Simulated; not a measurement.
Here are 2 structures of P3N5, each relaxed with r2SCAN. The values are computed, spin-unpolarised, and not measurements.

database Imm2 (8 atoms):
```
P N
1.0
    -1.30775    6.46642    2.21618
     1.30775   -6.46642    2.21618
     1.30775    6.46642   -2.21618
P N
3 5
Direct
  0.86165 0.54400 0.31765
  0.22635 0.54400 0.68235
  0.69717 0.69717 0.00000
  0.81645 0.92032 0.89614
  0.02418 0.92032 0.10386
  0.50006 0.00006 0.50000
  0.49519 0.27027 0.22492
  0.04535 0.27027 0.77508
```

database C2/c (16 atoms):
```
P N
1.0
     4.06593   -2.93129    0.00135
     4.06593    2.93129    0.00135
    -3.98919    0.00000    8.27090
P N
6 10
Direct
  0.48253 0.51747 0.25000
  0.92993 0.33805 0.55513
  0.33805 0.92993 0.05513
  0.07007 0.66195 0.44487
  0.66195 0.07007 0.94487
  0.51747 0.48253 0.75000
  0.21058 0.49983 0.59988
  0.49265 0.77034 0.19141
  0.78942 0.50017 0.40012
  0.50017 0.78942 0.90012
  0.22966 0.50735 0.30859
  0.50735 0.22966 0.80859
  0.00000 0.00000 0.50000
  0.49983 0.21058 0.09988
  0.77034 0.49265 0.69141
  0.00000 0.00000 0.00000
```

Question: Which is lowest in energy with r2SCAN, and by how much?

Answer: Among these cells the lowest with r2SCAN is database C2/c (16 atoms), 88 meV an atom below the next, database Imm2 (8 atoms). Other structures, not computed here, could lie lower.

Question: Does the order change among the functionals that relaxed these cells?

Answer: Not for the lowest cell. PBE agrees on the lowest cell. PBE: database Imm2 (8 atoms) 93, database C2/c (16 atoms) 0 meV an atom.

Question: What gaps does HSE06 give on these cells?

Answer: database Imm2 (8 atoms): 4.13 i ((0.417, -0.422, -0.417) → (-0.078, 0.466, 0.076)); database C2/c (16 atoms): 5.06 i (Γ → V₂) (eV; d direct, i indirect).

Question: What gaps does r2SCAN give on these cells?

Answer: database Imm2 (8 atoms): 3.22 i ((0.417, -0.422, -0.417) → (-0.078, 0.466, 0.076)); database C2/c (16 atoms): 4.15 i (Γ → V₂) (eV; d direct, i indirect).

Where an edge lies off the special points, it is a point of the mesh or the k point where a search put PBE's edge or least direct gap, reused for the other functionals, whose own edges may lie a little apart.

Coordinates of k points refer to the reciprocal vectors of the primitive cell of the runs.

The meshes of the hybrids are coarse, so their gaps aren't converged to the digits shown.

Timing: 12 timed runs behind this (inputs of 8 to 16 atoms) took 23 s to 4.4 min of wall time each (median 85 s), on 2 threads of AMD EPYC 7R13 (Zen 3), plus one NVIDIA H100 GPU for 8 of the runs. For example: PBE band structure (2 runs), 23 to 37 s each on 2 threads, plus one NVIDIA H100 GPU for one of the runs; r2SCAN single point (2 runs), 36 to 44 s each on 2 threads, plus one NVIDIA H100 GPU for one of the runs; r2SCAN relaxation (2 runs), 48 s to 2 min each on 2 threads, plus one NVIDIA H100 GPU for one of the runs; HSE06 single point (2 runs), 2.4 to 4 min each on one NVIDIA H100 GPU, with 2 threads. The times give a sense of scale, and aren't a controlled comparison. The hosts were shared with other jobs. The program was a development build.
